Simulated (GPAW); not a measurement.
Crystal: BaO2.

```xyz
3
Lattice="-1.9008 1.9008 3.3893 1.9008 -1.9008 3.3893 1.9008 1.9008 -3.3893" Properties=species:S:1:pos:R:3 pbc="T T T"
Ba    0.0000    0.0000    0.0000
O     0.0000    0.0000    4.1302
O     0.0000    0.0000    2.6484
```

Base run:

| Property | Result |
| --- | --- |
| Program | GPAW 26.7.0 |
| Functional | LDA |
| Potentials or basis | the program's PAW data sets (release 1.2.1) made for this functional |
| Cutoff | 550 eV |
| Basis | pw |
| k mesh | 8 × 8 × 8 |
| Occupations | fermi-dirac, width 0.001 eV |
| Spin | no spin polarisation |

Its results: band gap on the k mesh 1.97 eV, direct; electronic dielectric tensor (diagonal) 3.44, 3.44, 3.73.

The run is repeated on the same cell with these changes: functional from LDA to AM05; potentials or basis from the program's PAW data sets (release 1.2.1) made for this functional to PAW data sets generated in the run's folder for this functional. What comes out?

Band gap on the k mesh 2.12 eV, direct; electronic dielectric tensor (diagonal) 3.37, 3.37, 3.65.

Timing: of two timed runs behind this (inputs of 3 atoms), the shorter needed 7.9 min of wall time and the longer 8.3 min, on one thread of Intel Xeon at 2.5 GHz (Skylake/Cascade Lake). The hosts were shared, so the times are rough.
